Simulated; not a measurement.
The system is SrFeO3.

```
Sr Fe O
1.0
     3.82881    0.00000    0.00000
     0.00000    3.82881    0.00000
     0.00000    0.00000    3.82881
Sr Fe O
1 1 3
Cartesian
  0.0000 0.0000 0.0000
  1.9144 1.9144 1.9144
  1.9144 1.9144 0.0000
  1.9144 0.0000 1.9144
  0.0000 1.9144 1.9144
```

The cell is a database's computed one.

Base run:

* Program: an electronic-structure code
* Functional: PBEsol
* Potentials or basis: built-in PAW
* Cutoff: 420 eV
* Density cutoff: 1680 eV
* k mesh: 5 × 5 × 5
* Occupations: fermi-dirac, width 0.05 eV
* Spin: non-collinear spin, ferromagnetic start, spin-orbit coupling
* Starting moments: [[0.0, 0.0, 0.0], [0.0, 0.0, 3.0], [0.0, 0.0, 0.0], [0.0, 0.0, 0.0], [0.0, 0.0, 0.0]] μB

Its results: band gap on the k mesh none (metal or under the smearing width); pressure -7.0 GPa; net moment 3.10 μB per cell.

Task: The run is repeated on the same cell with these changes: functional from PBEsol to LDA; moments at the start from [0.0, 0.0, 0.0, 0.0, 0.0, 3.0, 0.0, 0.0, to [0.0, 0.0, 0.0, 1.73, 1.73, 1.73, 0.0, 0. What comes out?

Result: Band gap on the k mesh none (metal or under the smearing width); pressure -13.1 GPa; net moment 3.09 μB per cell.

Caveats: a cell with one magnetic atom can't hold antiferromagnetic order, which such compounds often take; semilocal functionals often make such compounds metallic where correlation or magnetic order opens a gap, which also shifts bond lengths; the PAW data sets come from PBE, with cores solved anew for the run's functional, which leaves a small shift of forces and pressure.

Not every run made on this cell is shown here.

Wall time of the runs with 5 atoms in the input: LDA band structure with spin-orbit coupling, 66 s; PBEsol band structure with spin-orbit coupling, 69 s. They ran on one thread of Intel Xeon at 2.3 GHz. Launch command: `dft run input.yaml --threads 1 --pin off --max-ram 3584MiB --backend cpu --events-out ev --progress --plain --runs-dir out`. The times give a sense of scale, and aren't a controlled comparison. The hosts were shared, so the times are rough. The program was a development build.
